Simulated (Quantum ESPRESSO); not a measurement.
**TiPd2 under changes of volume**

One of the cells (15.687 Å³/atom); the others are scaled copies at fixed shape and fractional positions:

```
Pd Ti
1.0
    -1.63740    1.63740    4.38823
     1.63740   -1.63740    4.38823
     1.63740    1.63740   -4.38823
Pd Ti
2 1
Direct
  0.34314 0.34314 0.00000
  0.65687 0.65687 0.00000
  0.00000 0.00000 0.00000
```

The cell comes from a database or a generator and needn't be the stable form of this composition.

* Program: Quantum ESPRESSO 7.5
* Functional: PBEsol
* Potentials or basis: GBRV 1.5 PBEsol
* Cutoff: 612 eV
* Density cutoff: 4898 eV
* k mesh: 11 × 11 × 11
* Occupations: fermi-dirac, width 0.05 eV
* Spin: no spin polarisation

```csv
volume (Å³/atom),energy over the lowest point (meV/atom),pressure (GPa),largest force (eV/Å)
14.746,?,?,?
15.059,0.00,-1.7,0.031
15.373,6.45,-5.2,0.028
15.687,19.42,-8.4,0.083
16.001,38.14,-11.1,0.135
16.314,61.95,-13.6,0.184
16.628,90.25,-15.7,0.230
```

Task: What does the run at 14.746 Å³/atom give?

Result: Energy over the lowest point 0.90 meV/atom; pressure 2.3 GPa; largest force 0.094 eV/Å.

Worked out: A Birch-Murnaghan fit of order 3 (a polynomial in V^(-2/3)) to the other rows has its minimum at 14.94 Å³/atom, just outside them, with B0 = V·E''(V) = 188 GPa and B' = 4.9 at fixed shape and positions, which overstates the stiffness. It gives 0.95 meV/atom at 14.746 Å³/atom, against the run's 0.90, and -dE/dV = 2.5 GPa, against 2.3.

Energies are extrapolated to zero smearing.

Time and hardware: 7 timed runs behind this (PBEsol single point; inputs of 3 atoms) needed 64 s to 2.3 min of wall time each (median 1.9 min), on 2 MPI ranks of Intel Xeon 6975P-C (Granite Rapids). Launch command: `OMP_NUM_THREADS=1 mpirun -n 2 pw.x -nk 2 -in pw.in > pw.out`. The hosts were shared, so the times are rough.
